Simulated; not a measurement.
# FeNi (P4/mmm): majority and minority states

Geometry: a structure as deposited in COD; nothing is relaxed.

Settings: LDA, 15×15×11 k mesh, Fermi–Dirac smearing of 0.08 eV. LAPW is all-electron LAPW. Site moments are integrated in spheres about the atoms.

The input and its command:

```yaml
crystal:
  lattice:
    - [2.533, 0.0, 0.0]
    - [0.0, 2.533, 0.0]
    - [0.0, 0.0, 3.582]
  atoms:
    - { symbol: Fe, position: [0.0, 0.0, 0.0], spin: 2.6 }
    - { symbol: Ni, position: [0.5, 0.5, 0.5], spin: 0.7 }
magnetization:
  spin_polarized: true
kpoints:
  mp_grid: { grid: [15, 15, 11] }
scf:
  occupations: { method: fermi_dirac, width: 0.08 }
  lower_state_search: "off"
hamiltonian:
  xc: lda
  pseudopotentials: { kind: all_electron, lapw: { basis_error: 0.0005 } }
output:
  forces: true
  stress: true
  eigenvalues: false
  populations: true
  dos: { projected: true, de: 0.1, e_range: [-8, 5] }
```

Command: `dft run input.yaml --threads 1 --pin off --max-ram 3072MiB --backend cpu --events-out ev --progress --plain --runs-dir out`

Density of states, smoothed by a Gaussian of 0.15 eV:

```csv
E − E_F (eV),majority (states/eV/cell),minority (states/eV/cell)
-7.00,0.11,0.10
-6.60,0.14,0.12
-6.20,0.17,0.14
-5.80,0.21,0.16
-5.40,0.31,0.18
-5.00,0.67,0.23
-4.60,1.10,0.30
-4.20,1.54,0.49
-3.80,1.86,0.84
-3.40,1.68,1.04
-3.00,2.03,1.58
-2.60,2.81,1.71
-2.20,2.77,1.65
-1.80,2.33,2.01
-1.40,2.53,2.17
-1.00,2.58,2.23
-0.60,2.70,2.06
-0.20,0.70,1.29
0.20,0.35,1.06
0.60,0.33,2.06
1.00,0.27,1.77
1.40,0.26,2.42
1.80,0.28,1.07
2.20,0.27,0.47
2.60,0.27,0.32
3.00,0.26,0.28
3.40,0.23,0.32
3.80,0.21,0.34
4.20,0.19,0.29
```

**Question.** What spin moment does the cell carry?

**Answer.** 3.23 μB. Site moments (μB): Fe1 2.63, Ni2 0.65.

Löwdin populations of d and f shells (filled inner shells left out):

```tsv
shell	up	down
Fe1 3d	4.75	2.06
Ni2 3d	4.76	4.06
```

The runs typed with the search for lower states off end where their start leads. The magnetic state is the one that this cell and start allow. It needn't be the compound's measured order, which may need a larger cell or be absent.

Timing: the run behind this (2 atoms in its input) took 2.5 min of wall time on one thread of Arm Neoverse V1, with a peak memory of 1.1 GiB. The host was shared, and the program was a development build.
